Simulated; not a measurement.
# LuTe: frozen-core PAW against all-electron methods

```xyz
2
Lattice="0.0000 3.0069 3.0069 3.0069 0.0000 3.0069 3.0069 3.0069 0.0000" Properties=species:S:1:pos:R:3 pbc="T T T"
Lu    0.0000    0.0000    0.0000
Te    3.0069    3.0069    3.0069
```

Atoms are numbered in the order listed.

Conventional cell: a = 6.014 Å, b = 6.014 Å, c = 6.014 Å, α = 90.00°, β = 90.00°, γ = 90.00°. Lu (atom 1) has 6 Te at 3.01 Å as nearest neighbours. Around Te (atom 2) lie 6 Lu at 3.01 Å.

The cell is the one relaxed in the Materials Project (mp-1254), not relaxed further here; entries there can be hypothetical.

No spin–orbit coupling, which matters for the heavy atoms here.

All numbers are computed: DFT, LDA, PAW with the program's default frozen-core files, scalar-relativistic; DFT, LDA, all-electron LAPW, scalar-relativistic.

For PAW: a Γ-centred 12×12×12 k mesh, Fermi–Dirac smearing of 0.08 eV, cutoff 420 eV, no spin polarisation; the PAW files were made with PBE, and the program remakes their frozen cores for this functional. LAPW targets a basis error of 1 meV/atom. The runs share mesh, smearing and spin set-up. Plane-wave (PAW) pressures include the program's estimate of the Pulay term.

Stress and pressure are positive in compression.

Levels count from the Fermi level.

| quantity | PAW | LAPW |
| --- | --- | --- |
| pressure (GPa) | -4.26 | -4.24 |
| highest filled level at U (eV) | -0.662 | -0.663 |
| lowest empty level at U (eV) | 1.541 | 1.542 |
| highest filled level at Γ (eV) | -0.245 | -0.245 |
| lowest empty level at Γ (eV) | 0.441 | 0.442 |
| highest filled level at K (eV) | -0.662 | -0.663 |
| lowest empty level at K (eV) | 1.541 | 1.542 |

PAW's pressure differs from the LAPW value by -0.02 GPa.

Of two timed runs behind this (inputs of 2 atoms), the shorter took 10 s of wall time and the longer 25 s, on one thread of Arm Neoverse V2. Launch command: `dft run input.yaml --threads 1 --pin off --max-ram 2048MiB --backend cpu --events-out ev --progress --plain --runs-dir out`. The hosts were shared, and the program was a development build.
